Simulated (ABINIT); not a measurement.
Write the native input for ABINIT 10.8.3 (patched build) that does the following.

- Task: single point
- Functional: LDA
- Potentials or basis: JTH PAW LDA v2.0
- Cutoff: 544 eV
- k mesh: 3 × 3 × 2
- Occupations: fermi-dirac, width 0.05 eV
- Spin: no spin polarisation
- Fine-grid cutoff: 1088.46 eV

Crystal: GaP.

```
Ga P
1.0
     3.84172    0.00000    0.00000
    -1.92086    3.32703    0.00000
     0.00000    0.00000    6.33293
Ga P
2 2
Direct
  0.33333 0.66667 0.00005
  0.66667 0.33333 0.50005
  0.33333 0.66667 0.37395
  0.66667 0.33333 0.87395
```

Measurements of this composition are mostly on another form, of space group No. 216.

The input as run:

run.abi

```
# Pseudopotentials
pp_dirpath "./"
pseudos "Ga.LDA_PW-JTH.xml, P.LDA_PW-JTH.xml"

# Structure
acell 7.2597965397 7.2597965398 11.9675084254
rprim
     1.0000000000     0.0000000000     0.0000000000
    -0.5000000000     0.8660254038     0.0000000000
     0.0000000000     0.0000000000     1.0000000000
ntypat 2
znucl 31 15
natom 4
typat 1 1 2 2
xred
     0.3333333333     0.6666666667     0.0000544900
     0.6666666667     0.3333333333     0.5000544900
     0.3333333333     0.6666666667     0.3739455100
     0.6666666667     0.3333333333     0.8739455100

# Plane-wave basis
ecut 20.0
pawecutdg 40.0

# k points
kptopt 1
ngkpt 3 3 2
nshiftk 1
shiftk 0.0 0.0 0.0

# Exchange and correlation
ixc 7

# Bands and occupations
nband 22
occopt 3
tsmear 0.05 eV

# SCF cycle
nstep 100
tolvrs 1.0e-9

# Output
iomode 3
prtwf 0
prtden 0
prteig 0
prtebands 0
enunit 2
```

Potentials or basis: JTH PAW LDA v2.0.

Command:

```sh
$ abinit run.abi > log 2>&1
```

It gave:

```json
{"Pressure": "-2.0 GPa", "Largest force": "0.029 eV/Å", "Band gap on the k mesh": "1.13 eV, direct", "Valence electrons inside the program's atomic spheres": "Ga 11.10; P 1.58"}
```

Caveat: the k mesh is coarse (spacing up to 0.63 Å⁻¹), so the values aren't converged; an odd mesh through Γ misses points on the zone boundary, where band edges often lie.

Run time: 11 s on 1 thread of Arm Neoverse V1 (shared host), peak memory 0.11 GiB.
